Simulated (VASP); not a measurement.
# SiO2 (Quartz) (P3_121) in VASP: further runs

Runs on SiO2 (Quartz). Level: PBE. Tasks: relaxation of shape and atoms at fixed volume.

Program: VASP 6.6.1. These are calculated values, not measurements. Logs are shortened: lines on timing, memory, paths and dates and some standing lists are left out, and cuts for length are marked.

## 1. The structure

The structure is trigonal, space group P3_121 (No. 152). The conventional cell has a = 4.970 Å, b = 4.970 Å, c = 5.477 Å, α = 90.00°, β = 90.00°, γ = 120.00°. Around Si (site symmetry 2) lie 4 O at 1.62 to 1.63 Å. O (site symmetry 1) is surrounded by 2 Si at 1.62 to 1.63 Å.

## 2. Relaxation of shape and atoms at fixed volume, PBE (a relaxed cell with its volume scaled by 0.94)

File INCAR:

```
PREC     = Accurate       # precision mode
ENCUT    = 300            # plane-wave cutoff, eV
EDIFF    = 1E-7           # SCF threshold, eV
ISMEAR   = 0              # smearing method
SIGMA    = 0.03           # smearing width, eV
LREAL    = F              # projectors in reciprocal space
LASPH    = T              # aspherical terms in the spheres
NELM     = 80             # most SCF steps
ALGO     = Normal         # electronic algorithm
ISIF     = 4              # what is computed and relaxed
LWAVE    = F              # write WAVECAR
LCHARG   = F              # write CHGCAR
GGA      = PE             # functional
IBRION   = 2              # ionic algorithm
NSW      = 40             # ionic steps
EDIFFG   = -0.01          # ionic threshold
```

File KPOINTS:

```
regular mesh
0
Gamma
  3 3 3
```

File POSCAR:

```
SiO2                                    
1.0
    4.8685541881      0.0000000000     -0.0000000000
   -2.4342770940      4.2162916065     -0.0000000000
   -0.0000000000      0.0000000000      5.3653950594
  Si              O             
     3     6
Direct
     0.5294463342641106    0.0000000000000000    0.3333333332999970
     0.0000000000000000    0.5294463342641107    0.6666666667000030
     0.4705536657358893    0.4705536657358893    0.0000000000000000
     0.1473256390985345    0.4134048550789015    0.8797280972741534
     0.5865951449210984    0.7339207840196402    0.2130614305741504
     0.2660792159803598    0.8526743609014654    0.5463947639741563
     0.4134048550789014    0.1473256390985345    0.1202719027258466
     0.7339207840196402    0.5865951449210985    0.7869385694258496
     0.8526743609014654    0.2660792159803598    0.4536052360258437
```

Potentials or basis: VASP PAW PBE potentials, release 64 (Si, O_s).

Run with:

```sh
$ cat potpaw_PBE.64/Si/POTCAR potpaw_PBE.64/O_s/POTCAR > POTCAR
$ mpirun -np 4 vasp_std > vasp.out
```

OUTCAR:

```text
PREC = Accurate
   ENCUT = 300
   EDIFF = 1E-7
   ISMEAR = 0
   LREAL = F
   LASPH = T
   NELM = 80
   ISIF = 4
   GGA = PE
   IBRION = 2
   NSW = 40
   EDIFFG = -0.01

 ion  position               nearest neighbor table
   1  0.529  0.000  0.333-   5 1.59   9 1.59   7 1.60   6 1.60   3 3.03   3 3.03   2 3.03   2 3.03

   2  0.000  0.529  0.667-   6 1.59   8 1.59   4 1.60   9 1.60   3 3.03   3 3.03   1 3.03   1 3.03

   3  0.471  0.471  0.000-   7 1.59   4 1.59   5 1.60   8 1.60   1 3.03   1 3.03   2 3.03   2 3.03

   4  0.147  0.413  0.880-   3 1.59   2 1.60
   5  0.587  0.734  0.213-   1 1.59   3 1.60
   6  0.266  0.853  0.546-   2 1.59   1 1.60
   7  0.413  0.147  0.120-   3 1.59   1 1.60
   8  0.734  0.587  0.787-   2 1.59   3 1.60
   9  0.853  0.266  0.454-   1 1.59   2 1.60

  LATTYP: Found a hexagonal cell.
 ALAT       =     4.8685541881
 C/A-ratio  =     1.1020510098

  Lattice vectors:

 A1 = (   4.8685541881,   0.0000000000,   0.0000000000)
 A2 = (  -2.4342770940,   4.2162916065,   0.0000000000)
 A3 = (   0.0000000000,   0.0000000000,   5.3653950594)

Analysis of symmetry for initial positions (statically):
=====================================================================
 Subroutine PRICEL returns:
 Original cell was already a primitive cell.

 Routine SETGRP: Setting up the symmetry group for a
 hexagonal supercell.

 Subroutine GETGRP returns: Found  6 space group operations
 (whereof  2 operations were pure point group operations)
 out of a pool of 24 trial point group operations.

The static configuration has the point symmetry C_2 .
 The point group associated with its full space group is D_3 .

Analysis of symmetry for dynamics (positions and initial velocities):
=====================================================================
 Subroutine PRICEL returns:
 Original cell was already a primitive cell.

 Routine SETGRP: Setting up the symmetry group for a
 hexagonal supercell.

 Subroutine GETGRP returns: Found  6 space group operations
 (whereof  2 operations were pure point group operations)
 out of a pool of 24 trial point group operations.

The dynamic configuration has the point symmetry C_2 .
 The point group associated with its full space group is D_3 .

 Subroutine INISYM returns: Found  6 space group operations
 (whereof  2 operations are pure point group operations),
 and found     1 'primitive' translations

----------------------------------------------------------------------------------------

                                     Primitive cell

  volume of cell :     110.1368

  direct lattice vectors                    reciprocal lattice vectors
     4.868554188  0.000000000  0.000000000     0.205399788  0.118587623  0.000000000
    -2.434277094  4.216291606  0.000000000     0.000000000  0.237175246  0.000000000
     0.000000000  0.000000000  5.365395059     0.000000000  0.000000000  0.186379566

  length of vectors
     4.868554188  4.868554188  5.365395059     0.237175246  0.237175246  0.186379566

  position of ions in fractional coordinates (direct lattice)
     0.529446334  0.000000000  0.333333333
     1.000000000  0.529446334  0.666666667
     0.470553666  0.470553666  0.000000000
     0.147325639  0.413404855  0.879728097
     0.586595145  0.733920784  0.213061431
     0.266079216  0.852674361  0.546394764
     0.413404855  0.147325639  0.120271903
     0.733920784  0.586595145  0.786938569
     0.852674361  0.266079216  0.453605236

  ion indices of the primitive-cell ions
   primitive index   ion index
                 1           1
                 2           2
                 3           3
                 4           4
                 5           5
                 6           6
                 7           7
                 8           8
                 9           9

----------------------------------------------------------------------------------------

 KPOINTS: regular mesh

Automatic generation of k-mesh.
 Grid dimensions read from file:
 generate k-points for:    3    3    3

 Generating k-lattice:

  Cartesian coordinates                     Fractional coordinates (reciprocal lattice)
     0.068466596  0.039529208  0.000000000     0.333333333 -0.000000000  0.000000000
     0.000000000  0.079058415  0.000000000     0.000000000  0.333333333  0.000000000
     0.000000000  0.000000000  0.062126522     0.000000000  0.000000000  0.333333333

  Length of vectors
     0.079058415  0.079058415  0.062126522

  Shift w.r.t. Gamma in fractional coordinates (k-lattice)
     0.000000000  0.000000000  0.000000000

 Subroutine IBZKPT returns following result:
 ===========================================

 Found      7 irreducible k-points:

 Following reciprocal coordinates:
            Coordinates               Weight
  0.000000  0.000000  0.000000      1.000000
  0.333333 -0.000000  0.000000      6.000000
  0.333333  0.333333  0.000000      2.000000
  0.000000  0.000000  0.333333      2.000000
  0.333333 -0.000000  0.333333      6.000000
  0.000000  0.333333  0.333333      6.000000
  0.333333  0.333333  0.333333      4.000000
   k-points           NKPTS =      7   k-points in BZ     NKDIM =      7   number of bands    NBANDS=     32
   number of dos      NEDOS =    301   number of ions     NIONS =      9
   total plane-waves  NPLWV =  23520
   dimension x,y,z NGX =    28 NGY =   28 NGZ =   30
   dimension x,y,z NGXF=    56 NGYF=   56 NGZF=   60
   ions per type =               3   6
   NGX,Y,Z   is equivalent  to a cutoff of   9.56,  9.56,  9.30 a.u.
   NGXF,Y,Z  is equivalent  to a cutoff of  19.12, 19.12, 18.59 a.u.
 SYSTEM =  unknown system
   PREC   = accura    normal or accurate (medium, high low for compatibility)
   ISTART =      0    job   : 0-new  1-cont  2-samecut
   ICHARG =      2    charge: 1-file 2-atom 10-const
   ISPIN  =      1    spin polarized calculation?
   LNONCOLLINEAR =      F non collinear calculations
   LSORBIT =      F    spin-orbit coupling
   LASPH  =      T    aspherical Exc in radial PAW
   ENCUT  =  300.0 eV  22.05 Ry    4.70 a.u.   6.88  6.88  7.58*2*pi/ulx,y,z
   NELM   =     80;   NELMIN=  2; NELMDL= -5     # of ELM steps
   EDIFF  = 0.1E-06   stopping-criterion for ELM
   LREAL  =      F    real-space projection
   EDIFFG = -.1E-01   stopping-criterion for IOM
   NSW    =     40    number of steps for IOM
   IBRION =      2    ionic relax: 0-MD 1-quasi-New 2-CG
   NFREE  =      1    steps in history (QN), initial steepest desc. (CG)
   ISIF   =      4    stress and relaxation
   ISYM   =      2    0-nonsym 1-usesym 2-fastsym
   POTIM  = 0.5000    time-step for ionic-motion
   TEBEG  =    0.0;   TEEND  =   0.0 temperature during run
   PSTRESS=    0.0 pullay stress
   NELECT =      48.0000    total number of electrons
   NUPDOWN=      -1.0000    fix difference up-down
   EMIN   =  10.00;   EMAX   =-10.00  energy-range for DOS
   EFERMI =   0.00;   METHOD = LEGACY
   ISMEAR =     0;   SIGMA  =   0.03  broadening in eV -4-tet -1-fermi 0-gaus
   EFERMI_NEDOS =   21; number of points for ismear=-14 and -15
   IALGO  =     38    algorithm
   IMIX   =      4    mixing-type and parameters
     AMIX     =   0.40;   BMIX     =  1.00
     AMIX_MAG =   1.60;   BMIX_MAG =  1.00
  volume/ion in A,a.u.               =      12.24        82.58
  Fermi-wavevector in a.u.,A,eV,Ry     =   1.241208  2.345542 20.961088  1.540597
  Thomas-Fermi vector in A             =   2.375615
   LORBIT       =      0    0 simple, 1 ext, 2 COOP (PROOUT), +10 PAW based schemes
   GGA     = PE    functional components
   LHFCALC =     F    Hartree Fock is set to
   AEXX    =    0.0000 exact exchange contribution
   IVDW    =     0    specifies the selected vdW correction
   LEPSILON=     F    determine dielectric tensor
   LRPA    =     F    only Hartree local field effects (RPA)
 conjugate gradient relaxation of ions
 non-spin polarized calculation
 Gauss-broadening in eV      SIGMA  =   0.03
  energy-cutoff  :      300.00
  volume of cell :      110.14
 maximum number of plane-waves:      1304
 NGX is ok and might be reduce to    28
   NGX = 13   NGY = 13   NGZ = 15

--------------------------------------- Ionic step        1  -------------------------------------------

 number of electron      47.9999962 magnetization

 Free energy of the ion-electron system (eV)
  ---------------------------------------------------
  ext. energy  EPLUGINS =         0.00000000
  ---------------------------------------------------
  free energy    TOTEN  =       -70.42702087 eV

  energy without entropy =      -70.42702087  energy(sigma->0) =      -70.42702087

------------------------ aborting loop because EDIFF is reached ----------------------------------------

  FORCE on cell =-STRESS in cart. coord.  units (eV):
  Direction    XX          YY          ZZ          XY          YZ          ZX
  --------------------------------------------------------------------------------------
  -------------------------------------------------------------------------------------
  Total        9.0237800      9.0237800      9.1011841      0.0000000     -0.0000000      0.0000000
  in kB      131.2703762    131.2703762    132.3963858      0.0000000     -0.0000000      0.0000000
  external PRESSURE =     131.6457127 kB  Pullay stress =       0.0000000 kB
[... 110 lines left out ...]
  FREE ENERGIE OF THE ION-ELECTRON SYSTEM (eV)
  ---------------------------------------------------
  free  energy   TOTEN  =       -70.5751137532 eV

  energy  without entropy=      -70.5751137532  energy(sigma->0) =      -70.57511375

[... ionic steps 4 to 21 ...]

--------------------------------------- Ionic step       22  -------------------------------------------

 number of electron      48.0000005 magnetization

------------------------ aborting loop because EDIFF is reached ----------------------------------------

  FORCE on cell =-STRESS in cart. coord.  units (eV):
  Direction    XX          YY          ZZ          XY          YZ          ZX
  --------------------------------------------------------------------------------------
  -------------------------------------------------------------------------------------
  Total        1.9749014      1.9749014      1.9490866      0.0000000      0.0000000      0.0000000
  in kB       28.7292081     28.7292081     28.3536757      0.0000000      0.0000000      0.0000000
  external PRESSURE =      28.6040306 kB  Pullay stress =       0.0000000 kB
[... 71 lines left out ...]
  energy  without entropy=      -70.6452068382  energy(sigma->0) =      -70.64520684

--------------------------------------- Ionic step       24  -------------------------------------------

 number of electron      48.0000000 magnetization

 Free energy of the ion-electron system (eV)
  ---------------------------------------------------
  ext. energy  EPLUGINS =         0.00000000
  ---------------------------------------------------
  free energy    TOTEN  =       -70.64524254 eV

  energy without entropy =      -70.64524254  energy(sigma->0) =      -70.64524254

 E-fermi :   1.8618     XC(G=0):  -9.4164

 val. band max:        1.6474696695   @ k =   0.3333   0.3333   0.0000
 cond. band min:       7.5464142986   @ k =   0.0000   0.0000   0.0000
 fundamental gap:      5.8989446291
 Fermi energy:         1.8618309307

 k-point     1 :       0.0000    0.0000    0.0000
  band No.  band energies     occupation
      1     -17.7491      2.00000
      2     -16.2098      2.00000
      3     -16.2098      2.00000
      4     -15.5511      2.00000
      5     -15.5511      2.00000
      6     -15.5251      2.00000
[... 270 lines left out ...]
  FREE ENERGIE OF THE ION-ELECTRON SYSTEM (eV)
  ---------------------------------------------------
  free  energy   TOTEN  =       -70.6452425363 eV

  energy  without entropy=      -70.6452425363  energy(sigma->0) =      -70.64524254

 reached required accuracy - stopping structural energy minimisation
```

Wall time 74 s (4 MPI ranks of AMD EPYC 7R43 (Zen 3), shared host); peak memory 0.08 GiB.

These settings aren't checked as converged: the numbers below hold their error.

What came out:

```yaml
Free_energy: -70.6452 eV
Energy_gained_by_relaxing: 24.2 meV/atom
Ionic_steps: 24
Largest_force_after_relaxing: 0.007 eV/Å
Band_gap_on_the_k_mesh: 5.90 eV, indirect (least direct gap 6.15 eV)
```

Caveat: the k mesh is coarse (spacing up to 0.50 Å⁻¹), so the values aren't converged; the cutoff is under 1.25 times the usual one of these potentials, so pressure, stress and relaxed cells hold a basis-set (Pulay) error; an odd mesh through Γ misses points on the zone boundary, where band edges often lie.

## 3. Relaxation of shape and atoms at fixed volume, PBE (a relaxed cell with its volume scaled by 0.96)

INCAR is that of step 2.

KPOINTS is that of step 2.

POSCAR: that of step 2 with these lines changed.

```diff
@@ -2,5 +2,5 @@
 1.0
-    4.8685541881      0.0000000000     -0.0000000000
-   -2.4342770940      4.2162916065     -0.0000000000
-   -0.0000000000      0.0000000000      5.3653950594
+    4.9028409106      0.0000000000     -0.0000000000
+   -2.4514204553      4.2459847792     -0.0000000000
+   -0.0000000000      0.0000000000      5.4031807765
   Si              O
```

Potentials or basis: VASP PAW PBE potentials, release 64 (Si, O_s).

Run with:

```sh
$ cat potpaw_PBE.64/Si/POTCAR potpaw_PBE.64/O_s/POTCAR > POTCAR
$ mpirun -np 4 vasp_std > vasp.out
```

Wall time 71 s (4 MPI ranks of AMD EPYC 7R43 (Zen 3), shared host); peak memory 0.08 GiB.

The run converged, but some of its settings lie outside the range that counts as converged, so its numbers aren't taken as properties of the crystal.

What came out:

| Quantity | Value |
| --- | --- |
| Free energy | -70.7064 eV |
| Energy gained by relaxing | 10.5 meV/atom |
| Ionic steps | 25 |
| Largest force after relaxing | 0.005 eV/Å |
| Band gap on the k mesh | 5.84 eV, indirect (least direct gap 6.11 eV) |

Caveat: the k mesh is coarse (spacing up to 0.49 Å⁻¹), so the values aren't converged; the cutoff is under 1.25 times the usual one of these potentials, so pressure, stress and relaxed cells hold a basis-set (Pulay) error; an odd mesh through Γ misses points on the zone boundary, where band edges often lie.

## 4. Relaxation of shape and atoms at fixed volume, PBE (a relaxed cell with its volume scaled by 0.98)

INCAR is that of step 3.

KPOINTS is that of step 3.

POSCAR: that of step 3 with these lines changed.

```diff
@@ -2,5 +2,5 @@
 1.0
-    4.9028409106      0.0000000000     -0.0000000000
-   -2.4514204553      4.2459847792     -0.0000000000
-   -0.0000000000      0.0000000000      5.4031807765
+    4.9366546750      0.0000000000     -0.0000000000
+   -2.4683273375      4.2752683582     -0.0000000000
+   -0.0000000000      0.0000000000      5.4404452698
   Si              O
```

Run with:

```sh
$ cat potpaw_PBE.64/Si/POTCAR potpaw_PBE.64/O_s/POTCAR > POTCAR
$ mpirun -np 4 vasp_std > vasp.out
```

It took 43 s on 4 MPI ranks of AMD EPYC 7R43 (Zen 3), shared host; peak memory 0.09 GiB.

The run converged, but some of its settings lie outside the range that counts as converged, so its numbers aren't taken as properties of the crystal.

What came out:

- Free energy: -70.7463 eV
- Energy gained by relaxing: 2.5 meV/atom
- Ionic steps: 14
- Largest force after relaxing: 0.006 eV/Å
- Band gap on the k mesh: 5.79 eV, indirect (least direct gap 6.07 eV)

Caveat: the k mesh is coarse (spacing up to 0.49 Å⁻¹), so the values aren't converged; the cutoff is under 1.25 times the usual one of these potentials, so pressure, stress and relaxed cells hold a basis-set (Pulay) error; an odd mesh through Γ misses points on the zone boundary, where band edges often lie.

[end of part 1 of 2]
